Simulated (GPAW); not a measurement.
Runs of GPAW 26.7.0 on NbRh. It takes space group P4/mmm (No. 123, tetragonal). The conventional cell has a = 2.842 Å, b = 2.842 Å, c = 3.809 Å, α = 90.00°, β = 90.00°, γ = 90.00°. Rh (site symmetry 4/mmm) has 8 Nb at 2.77 Å and 4 Rh at 2.84 Å as nearest neighbours. Nb (site symmetry 4/mmm) is surrounded by 8 Rh at 2.77 Å and 4 Nb at 2.84 Å. 

```tsv
level	gap on the mesh (eV)	pressure (GPa)	relaxed volume (Å³/atom)
PBEsol+D3(BJ)	none	-0.1	14.88
PBEsol+D3	none	-0.1	14.94
PBEsol+D4	none	0.0	(a)
PBEsol+D3(BJ)+ATM	none	-0.1	(b)
PBEsol	none	0.0	15.34
```

Alike in all rows: task relaxation of cell and atoms; potentials or basis PAW data sets generated in the run's folder for this functional, pw; no spin polarisation; cell relaxed; k mesh 8 × 8 × 6; cutoff (eV) 600; smearing fermi-dirac 0.05 eV.

Q: Fill in the values left out.

A: (a) 15.14; (b) 14.99.

Caveats: the real-space grid changes only in steps as the cell moves; pairwise dispersion overbinds metals, which lowers pressure and volume (some runs).

A k mesh can miss the band edges, and the runs leave out spin-orbit coupling on Nb, Rh.

A gap of «none» marks a metal or a gap under the smearing width.

Time and hardware: 5 timed runs behind this (inputs of 2 atoms) took 79 s to 2 min of wall time each (median 1.8 min), on one thread of Arm Neoverse V2. For example: PBEsol cell relaxation, 79 s; PBEsol+D3(BJ) cell relaxation, 2 min. The times give a sense of scale, and aren't a controlled comparison. The hosts were shared with other jobs.
